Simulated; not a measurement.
SnS:

```
Sn S
1.0
     2.07400   -5.74000    0.00000
     2.07400    5.74000    0.00000
     0.00000    0.00000    4.17700
Sn S
2 2
Cartesian
  2.0740 4.3624 3.1327
  2.0740 -4.3624 1.0442
  2.0740 1.7335 3.1327
  2.0740 -1.7335 1.0442
```

Measurements of this composition are mostly on another form, of space group No. 62.

Base run:

* Program: an electronic-structure code
* Functional: revPBE
* Potentials or basis: built-in PAW
* Cutoff: 420 eV (not typed: the program's choice for these potentials)
* k mesh: 7 × 7 × 7
* Occupations: fermi-dirac, width 0.05 eV
* Spin: no spin polarisation

Its results: band gap on the k mesh 0.88 eV, indirect (least direct gap 1.00 eV); pressure -0.1 GPa; largest force 0.406 eV/Å.

Question: The run is repeated on the same cell with these changes: functional from revPBE to RPBE. What comes out?

Answer: Band gap on the k mesh 0.89 eV, indirect (least direct gap 1.01 eV); pressure 0.4 GPa; largest force 0.398 eV/Å.

Caveats: the k mesh misses the band edges, so the gap on the mesh is wider than the one along the path; spin-orbit coupling is left out, which moves the levels of the heavy elements; the cell was measured hot, at 905 K; the PAW data sets come from PBE, with cores solved anew for the run's functional, which leaves a small shift of forces and pressure.

Wall time of the runs with 4 atoms in the input: RPBE band structure, 13 s; revPBE band structure, 20 s. They ran on 2 threads of Intel Xeon at 2.7 GHz. Launch command: `dft run input.yaml --threads 2 --pin off --max-ram 5632MiB --backend cpu --events-out ev --progress --plain --runs-dir out`. This isn't a like-for-like benchmark. The hosts were shared, and the program was a development build.
